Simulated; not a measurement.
# NiS2 (R-3m): a run that goes wrong, beside a sound one

Two runs on NiS2: the first has a flaw, the second is sound.

All numbers are computed with an electronic-structure code; they aren't measurements. Logs are shortened: lines on timing, memory, paths and dates and some standing lists are left out, and cuts for length are marked.

### 1 The structure

It takes space group R-3m (No. 166, trigonal). The conventional cell has a = 3.313 Å, b = 3.313 Å, c = 18.437 Å, α = 90.00°, β = 90.00°, γ = 120.00°. Ni (site symmetry -3m) has 6 S at 2.25 Å as nearest neighbours. S (site symmetry 3m) has 3 Ni at 2.25 Å as nearest neighbours.

Measurements of this composition are mostly on another form, of space group No. 205.

### 2 A run with an altered input

Input file input.yaml:

```yaml
crystal:
  lattice:
    - [1.6567356038, 0.9565167468, 6.1458196282]
    - [-1.6567356038, 0.9565167468, 6.1458196282]
    - [0.0, -1.9130334937, 6.1458196282]
  atoms:
    - { symbol: Ni, position: [0.0, 0.0, 0.0], spin: 1.0 }
    - { symbol: S, position: [0.3973376, 0.3973376, 0.3973376] }
    - { symbol: S, position: [0.6026624, 0.6026624, 0.6026624] }
hamiltonian:
  xc: r2scan
  pseudopotentials: { kind: paw }
magnetization:
  spin_polarized: true
kpoints:
  mp_grid: { grid: [9, 9, 9] }
scf:
  occupations: { method: fixed }
  n_extra_bands: 7
  max_iter: 60
output:
  forces: true
  stress: true
  eigenvalues: true
  dos: { projected: true, de: 0.05, nscf_kmesh: { grid: [14, 14, 14] } }
```

Potentials or basis: built-in PAW.

Started as:

```
$ dft run input.yaml --threads 2 --pin off --max-ram 5632MiB --backend cpu --events-out ev --progress --plain --runs-dir out
```

The log of the run:

```text
Error: inconsistent input (scf.occupations.method, magnetization): a σ = 0 step fill (method: fixed, or a smearing width below the step floor) with no hard lock on the total moment puts the same N_el/2 bands in each spin channel, which gives a total moment of zero, but the starting moments sum to +1.0000 μB; make the starting moments (crystal.atoms[].spin / magnetization.per_species / magnetization.initial_magnetization) sum to zero, or set magnetization.spin_locking.lock_magnetization: hard with an even integer magnetization.initial_magnetization, or use a smearing method with a finite width, such as fermi_dirac
```

Wall time 0.06 s (2 threads of AMD EPYC 9R45 (Zen 5), shared host); peak memory 0.1 GiB.

The program refused the input. The input was made wrong on purpose: fixed occupations whatever the gap (scf.occupations = method fixed).

### 3 Projected density of states, r2SCAN, collinear spin, ferromagnetic start

Edit input.yaml of step 2 so:

```diff
@@ -17,5 +17,4 @@
 scf:
-  occupations: { method: fixed }
+  occupations: { method: fermi_dirac, width: 0.05 }
   n_extra_bands: 7
-  max_iter: 60
 output:
```

Potentials or basis: built-in PAW.

Started as:

```
$ dft run input.yaml --threads 2 --pin off --max-ram 5632MiB --backend cpu --events-out ev --progress --plain --runs-dir out
```

Wall time 14 s (2 threads of AMD EPYC 9R45 (Zen 5), shared host); peak memory 0.8 GiB.

It converged, with:

```yaml
Free_energy: -7657.8702 eV
Pressure: 0.1 GPa
Band_gap_on_the_k_mesh: 0.40 eV, indirect (least direct gap 0.82 eV)
Net_moment: 0.00 μB per cell
Absolute_moment: 0.00 μB per cell
```

Stress tensor (GPa, compression positive):
```
0.05 0.00 0.00
0.00 0.05 0.00
0.00 0.00 0.17
```

Levels at points of the mesh, in eV from the valence-band top:
Spin up:
```csv
k point,band 11,band 12,band 13,band 14,band 15,band 16,band 17,band 18,band 19,band 20
"(0.00, 0.00, 0.00)",-2.92,-1.94,-0.31,-0.15,-0.15,1.92,1.92,6.84,6.87,8.84
```
Spin down:
```
           k point  band 12  band 13  band 14  band 15  band 16  band 17  band 18  band 19
(0.00, 0.00, 0.00)    -1.94    -0.31    -0.15    -0.15     1.92     1.92     6.84     6.87
```

States per cell in windows of 1 eV (zero at the valence-band top; states under -8 eV left out):
```csv
from (eV),up,down,S 3p up,S 3p down,Ni 3d up,Ni 3d down,Ni 4s up,Ni 4s down
-8.0,0.00,0.00,0.00,0.00,0.00,0.00,0.00,0.00
-7.0,0.46,0.46,0.31,0.31,0.07,0.07,0.05,0.05
-6.0,1.38,1.38,0.91,0.91,0.37,0.37,0.03,0.03
-5.0,1.66,1.66,0.73,0.73,0.86,0.86,0.03,0.03
-4.0,1.50,1.50,0.52,0.52,0.92,0.92,0.01,0.01
-3.0,2.02,2.02,0.56,0.56,1.37,1.37,0.02,0.02
-2.0,1.40,1.40,0.79,0.79,0.57,0.57,0.00,0.00
-1.0,0.58,0.58,0.49,0.49,0.07,0.07,0.00,0.00
0.0,0.76,0.76,0.46,0.46,0.26,0.26,0.00,0.00
1.0,1.24,1.24,0.83,0.83,0.37,0.37,0.00,0.00
2.0,0.00,0.00,0.00,0.00,0.00,0.00,0.00,0.00
3.0,0.00,0.00,0.00,0.00,0.00,0.00,0.00,0.00
4.0,0.00,0.00,0.00,0.00,0.00,0.00,0.00,0.00
5.0,0.18,0.18,0.03,0.03,0.00,0.00,0.05,0.05
6.0,0.58,0.58,0.06,0.06,0.00,0.00,0.10,0.10
7.0,0.97,0.97,0.05,0.05,0.01,0.01,0.09,0.09
```

Caveat: the magnetic or orbital state may not be the lowest; odd divisions of the mesh miss points on the zone boundary, where band edges often lie, so the gap on the mesh can be too wide; the PAW data sets come from PBE, with cores solved anew for the run's functional, which leaves a small shift of forces and pressure; the density of states is complete only up to the lowest level of the last band computed; the starting moments weren't kept. A k mesh can miss the band edges.
